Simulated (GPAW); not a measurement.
# Bi2Te3 (Tellurobismuthite) (R-3m) in GPAW: a series of runs

Aim: see how the results for Bi2Te3 (Tellurobismuthite) move with the level of theory and the settings. Levels: TB-mBJ, r2SCAN. Tasks: single point, equation of state.

Program: GPAW 26.7.0. These are calculated values, not measurements. Logs are shortened: lines on timing, memory, paths and dates and some standing lists are left out, and cuts for length are marked. The log counts tension as positive stress, the text compression.

**Measured values to compare with.**

From “Vacancy and Antisite-Induced Ferromagnetism in Liquid-Phase Exfoliated Bi2Te3”, 2024, arxiv:2412.10539, for a bulk crystal of Bi2Te3: band gap 0.17 eV.

How close the calculation comes is told below.

**1. The structure**

It takes space group R-3m (No. 166, trigonal). The conventional cell has a = 4.386 Å, b = 4.386 Å, c = 30.497 Å, α = 90.00°, β = 90.00°, γ = 120.00°. Around Bi (site symmetry 3m) lie 6 Te at 3.07 to 3.25 Å. Te (site symmetry 3m) is surrounded by 3 Bi at 3.07 Å. Te (site symmetry -3m) has 6 Bi at 3.25 Å as nearest neighbours.

**2. Single point, TB-mBJ**

The input, run.py:

```python
from ase import Atoms
from ase.dft.bandgap import bandgap
from ase.io import write
from ase.parallel import parprint
from gpaw import GPAW, PW

atoms = Atoms(['Bi', 'Bi', 'Te', 'Te', 'Te'],
              cell=[[2.193, 1.2661291403, 10.1656666667],
                    [-2.193, 1.2661291403, 10.1656666667],
                    [0.0, -2.5322582807, 10.1656666667]],
              scaled_positions=[[0.6, 0.6, 0.6],
                                [0.4, 0.4, 0.4],
                                [0.7905, 0.7905, 0.7905],
                                [0.2095, 0.2095, 0.2095],
                                [0.0, 0.0, 0.0]],
              pbc=True)

calc = GPAW(mode=PW(600),
            xc='TB09',
            kpts={'size': (6, 6, 6), 'gamma': True},
            occupations={'name': 'fermi-dirac', 'width': 0.05},
            nbands=39,
            convergence={'density': 1e-05, 'energy': 1e-05},
            eigensolver='cg',
            maxiter=150,
            txt='gpaw.txt')
atoms.calc = calc
energy = atoms.get_potential_energy()
calc.write('gs.gpw')
write('result.traj', atoms)
parprint('Fermi level:', round(calc.get_fermi_level(), 4), 'eV')
parprint(f'Gap: {bandgap(calc)[0]:.4f} eV, direct: {bandgap(calc, direct=True)[0]:.4f} eV')
```

Potentials or basis: GPAW PAW data sets for LDA (gpaw-data 1.2.1), pw.

Launch:

```bash
$ OMP_NUM_THREADS=1 mpirun -n 4 gpaw python run.py
```

gpaw.txt:

```text
___ ___ ___ _ _ _
 |   |   |_  | | | |
 | | | | | . | | | |
 |__ |  _|___|_____|  26.7.0
 |___|_|

Input parameters:
  convergence: {density: 1e-05,
                energy: 1e-05}
  eigensolver: cg
  kpts: {gamma: True,
         size: (6, 6, 6)}
  maxiter: 150
  mode: {ecut: 600.0,
         name: pw}
  nbands: 39
  occupations: {name: fermi-dirac,
                width: 0.05}
  xc: TB09

System changes: positions, numbers, cell, pbc, initial_charges, initial_magmoms

Initialize ...

species:
  Bi:
    name:    Bismuth
    Z:       83.0
    valence: 15
    core:    68
    charge:  0.0  # [|e|]
    compensation charges:
      type: gauss
      rc: 0.38  # [Å]
      lmax: 2
    cutoffs:
      filter: 2.23  # [Å]
      core: 2.33  # [Å]
    projectors
    | kind |    occ | energy [eV] | rcut [Å] |
    |------|--------|-------------|----------|
    |   6s |  2.000 |     -14.665 |    1.286 |
    |   6p |  3.000 |      -4.777 |    1.275 |
    |   5d | 10.000 |     -27.225 |    1.349 |
    |    s |        |      12.546 |    1.286 |
    |    p |        |      22.434 |    1.275 |
    |    d |        |      -0.013 |    1.349 |

    Using partial waves for Bi as LCAO basis

  Te:
    name:    Tellurium
    Z:       52.0
    valence: 6
    core:    46
    charge:  0.0  # [|e|]
    compensation charges:
      type: gauss
      rc: 0.36  # [Å]
      lmax: 2
    cutoffs:
      filter: 2.09  # [Å]
      core: 3.17  # [Å]
    projectors
    | kind |    occ | energy [eV] | rcut [Å] |
    |------|--------|-------------|----------|
    |   5s |  2.000 |     -15.337 |    1.180 |
    |   5p |  4.000 |      -6.113 |    1.196 |
    |    s |        |      11.875 |    1.180 |
    |    p |        |      21.098 |    1.196 |
    |    d |        |       0.000 |    1.238 |

    Using partial waves for Te as LCAO basis

Reference energy: -1722989.183779  # eV

Spin-paired calculation

Convergence criteria:
 Maximum [total energy] change in last 3 cyles: 1e-05 eV / valence electron
 Maximum integral of absolute [dens]ity change: 1e-05 electrons / valence electron
 Maximum integral of absolute [eigenst]ate change: 4e-08 eV^2 / valence electron
 Maximum number of scf [iter]ations: 150
 (Square brackets indicate name in SCF output, whereas a 'c' in
 the SCF output indicates the quantity has converged.)

Symmetries present (total): 12

  ( 1  0  0)  ( 1  0  0)  ( 0  1  0)  ( 0  1  0)  ( 0  0  1)  ( 0  0  1)
  ( 0  1  0)  ( 0  0  1)  ( 1  0  0)  ( 0  0  1)  ( 1  0  0)  ( 0  1  0)
  ( 0  0  1)  ( 0  1  0)  ( 0  0  1)  ( 1  0  0)  ( 0  1  0)  ( 1  0  0)

  ( 0  0 -1)  ( 0  0 -1)  ( 0 -1  0)  ( 0 -1  0)  (-1  0  0)  (-1  0  0)
  ( 0 -1  0)  (-1  0  0)  ( 0  0 -1)  (-1  0  0)  ( 0  0 -1)  ( 0 -1  0)
  (-1  0  0)  ( 0 -1  0)  (-1  0  0)  ( 0  0 -1)  ( 0 -1  0)  ( 0  0 -1)

216 k-points: 6 x 6 x 6 Monkhorst-Pack grid + [1/12,1/12,1/12]
32 k-points in the irreducible part of the Brillouin zone
       k-points in crystal coordinates                weights
   0:     0.00000000    0.00000000    0.00000000          1/216
   1:     0.16666667    0.00000000   -0.16666667          6/216
   2:     0.16666667    0.00000000    0.00000000          6/216
   3:     0.16666667    0.16666667   -0.16666667          6/216
   4:     0.16666667    0.16666667    0.00000000          6/216
   5:     0.16666667    0.16666667    0.16666667          2/216
   6:     0.33333333   -0.16666667   -0.16666667          6/216
   7:     0.33333333    0.00000000   -0.33333333          6/216
   8:     0.33333333    0.00000000   -0.16666667         12/216
   9:     0.33333333    0.00000000    0.00000000          6/216
          ...
  31:     0.50000000    0.50000000    0.50000000          1/216

Wave functions: Plane wave expansion
  Cutoff energy: 600.000 eV
  Number of coefficients (min, max): 5639, 5688
  Pulay-stress correction: 0.000000 eV/Ang^3 (de/decut=0.000000)
  Using FFTW library
  ScaLapack parameters: grid=1x1, blocksize=None
  Wavefunction extrapolation:
    Improved wavefunction reuse through dual PAW basis

Occupation numbers: Fermi-Dirac:
  width: 0.0500  # eV

Eigensolver
   CG(niter=4, rtol=3.0e-01)

Densities:
  Coarse grid: 60*60*60 grid
  Fine grid: 120*120*120 grid
  Total Charge: 0.000000

Density mixing:
  Method: separate
  Backend: msr1
  Linear mixing parameter: 0.05
  old densities: 10
  Width of damping distribution: 1.1
  Damping of long wavelength oscillations: 20

Hamiltonian:
  XC and Coulomb potentials evaluated on a 120*120*120 grid
  Using the TB09 Exchange-Correlation functional
  External potential:
    NoExternalPotential

XC parameters: TB09 with 2 nearest neighbor stencil

Parallelization over k-points: 4

Number of atoms: 5
Number of atomic orbitals: 30
Number of bands in calculation: 39
Number of valence electrons: 48
Bands to converge: occupied

... initialized

Initializing position-dependent things.

Density initialized from atomic densities
Creating initial wave functions:
  30 bands from LCAO basis set
  9 bands from random numbers

       Te

       Bi

       Bi

       Te

       Te

Atomic positions and initial magnetic moments

Positions:
   0 Bi     0.000000   -0.000000   18.298200    ( 0.0000,  0.0000,  0.0000)
   1 Bi     0.000000   -0.000000   12.198800    ( 0.0000,  0.0000,  0.0000)
   2 Te     0.000000   -0.000000   24.107879    ( 0.0000,  0.0000,  0.0000)
   3 Te     0.000000   -0.000000    6.389122    ( 0.0000,  0.0000,  0.0000)
   4 Te     0.000000    0.000000    0.000000    ( 0.0000,  0.0000,  0.0000)

Unit cell:
           periodic     x           y           z      points  spacing
  1. axis:    yes    2.193000    1.266129   10.165667    60     0.0628
  2. axis:    yes   -2.193000    1.266129   10.165667    60     0.0628
  3. axis:    yes    0.000000   -2.532258   10.165667    60     0.0628

  Lengths:  10.476312  10.476312  10.476312
  Angles:   24.166112  24.166112  24.166112

Effective grid spacing dv^(1/3) = 0.0922

iter:   1 34681.605221
iter:   2 34683.218167   +1.44  -0.82
iter:   3 34688.613004   +0.59  -0.89
iter:   4 34687.637938   -0.12  -1.38
iter:   5 34689.922889   -0.87  -1.30
iter:   6 34692.212760   -1.13  -1.41
iter:   7 34695.309141   -1.36  -1.51
iter:   8 34695.663927   -1.94  -1.70
iter:   9 34697.881147   -1.86  -1.80
iter:  10 34695.217006   -1.74  -1.75
iter:  11 34695.331635   -2.05  -1.93
[... 13 lines left out ...]
iter:  25 34695.046516   -5.04  -3.65
iter:  26 34695.046292   -5.24  -4.00
iter:  27 34695.045185   -5.62  -3.95
iter:  28 34695.047307   -5.85  -3.80
iter:  29 34695.047838   -6.07  -4.10
iter:  30 34695.047658   -6.45  -4.26
iter:  31 34695.046092   -6.94  -4.70
iter:  32 34695.047188   -6.94  -4.62
iter:  33 34695.046612   -7.08  -4.90
iter:  34 34695.046845   -7.37  -4.82
iter:  35 34695.046851c  -7.76c -5.11c

Converged after 35 iterations.

Dipole moment: (-0.000000, 0.000000, -0.000000) |e|*Ang

Energy contributions relative to reference atoms: (reference = -1722989.183779)

Kinetic:        +44.664174
Potential:      -38.591559
External:        +0.000000
XC:            +34694.549803
Entropy (-ST):   -0.000031
Local:           -5.575551
SIC:             +0.000000
--------------------------
Free energy:   +34695.046836
Extrapolated:  +34695.046851

Showing only first 2 kpts
 Kpt  Band  Eigenvalues  Occupancy
  0    22      4.93663    2.00000
  0    23      5.95376    1.99290
  0    24      6.52597    0.00600
  0    25      6.66190    0.00040

  1    22      5.15885    2.00000
  1    23      5.40748    2.00000
  1    24      6.91083    0.00000
  1    25      7.36972    0.00000

Fermi level: 6.23564

Gap: 0.572 eV
Transition (v -> c):
  (s=0, k=0, n=23, [0.00, 0.00, 0.00]) -> (s=0, k=0, n=24, [0.00, 0.00, 0.00])
No difference between direct/indirect transitions
Writing to gs.gpw (mode='')
```

It took 5.9 min on 4 MPI ranks of Arm Neoverse V2, shared host; peak memory 0.74 GiB.

What came out:

- Band gap on the k mesh: 0.57 eV, direct

Caveat: a model potential gives levels but no total energy; the PAW data sets were made with another functional, which shifts forces and pressure a little; spin-orbit coupling is left out, which as a rule narrows the gap of such compounds by several tenths of an eV.

**3. Equation of state, r2SCAN**

The input, run.py:

```python
from ase import Atoms
from ase.eos import EquationOfState
from ase.io import Trajectory
from ase.units import GPa
from ase.parallel import parprint
from gpaw import GPAW, PW

atoms = Atoms(['Bi', 'Bi', 'Te', 'Te', 'Te'],
              cell=[[2.193, 1.2661291403, 10.1656666667],
                    [-2.193, 1.2661291403, 10.1656666667],
                    [0.0, -2.5322582807, 10.1656666667]],
              scaled_positions=[[0.6, 0.6, 0.6],
                                [0.4, 0.4, 0.4],
                                [0.7905, 0.7905, 0.7905],
                                [0.2095, 0.2095, 0.2095],
                                [0.0, 0.0, 0.0]],
              pbc=True)

traj = Trajectory('eos.traj', 'w')
volumes, energies = [], []
for x in [0.94, 0.96, 0.98, 1.0, 1.02, 1.04, 1.06]:
    a = atoms.copy()
    a.set_cell(atoms.cell * x**(1 / 3), scale_atoms=True)
    calc = GPAW(mode=PW(600),
                xc='MGGA_X_R2SCAN+MGGA_C_R2SCAN',
                kpts={'size': (5, 5, 5), 'gamma': True},
                occupations={'name': 'fermi-dirac', 'width': 0.05},
                nbands=39,
                convergence={'density': 1e-05, 'energy': 1e-05},
                maxiter=150,
                txt=f'eos-{x:.2f}.txt')
    a.calc = calc
    energies.append(a.get_potential_energy(force_consistent=True))
    volumes.append(a.get_volume())
    p = -a.get_stress()[:3].mean() / GPa
    calc.write(f'eos-{x:.2f}.gpw')
    traj.write(a)
    parprint(f'{x:.2f} {volumes[-1]:10.4f} A^3 {energies[-1]:14.6f} eV {p:9.3f} GPa', flush=True)

v0, e0, B = EquationOfState(volumes, energies, eos='birchmurnaghan').fit()
parprint(f'V0 = {v0:.4f} A^3, E0 = {e0:.6f} eV, B0 = {B / GPa:.2f} GPa')
```

Potentials or basis: GPAW PAW data sets (gpaw-data 1.2.1), pw.

Launch:

```bash
$ OMP_NUM_THREADS=1 mpirun -n 4 gpaw python run.py
```

Wall time 39 min (4 MPI ranks of Arm Neoverse V1, shared host); peak memory 2 GiB.

It converged, with:

```
Equilibrium volume                        : 34.62 Å³/atom (rough: see the caveat)
Bulk modulus at fixed shape and positions : 51 GPa (rough)
```

Energy against volume, from the lowest point:
| volume (Å³/atom) | energy (meV/atom) |
| --- | --- |
| 31.839 | 41.47 |
| 32.517 | 22.81 |
| 33.194 | 10.07 |
| 33.871 | 2.65 |
| 34.549 | 0.00 |
| 35.226 | 1.64 |
| 35.904 | 7.12 |

Caveat: the cell was scaled at fixed shape and fractional positions, which overstates the stiffness of a crystal with free parameters, most of all of layers and chains; the PAW data sets were made with another functional, which shifts forces and pressure a little; spin-orbit coupling is left out, which moves the levels of the heavy elements; the program warned that so skewed a cell can give wrong results.

**4. Against experiment**

Step 2. Measured gap of Bi2Te3: 0.17 eV (quoted in “Vacancy and Antisite-Induced Ferromagnetism in Liquid-Phase Exfoliated Bi2Te3”, 2024, arxiv:2412.10539). This calculation gives 0.57 eV (+0.40 eV). Spin-orbit coupling on Bi, Te is left out. The value is that of TB-mBJ on a finite k mesh, which can miss the band edges, without temperature or zero-point motion.
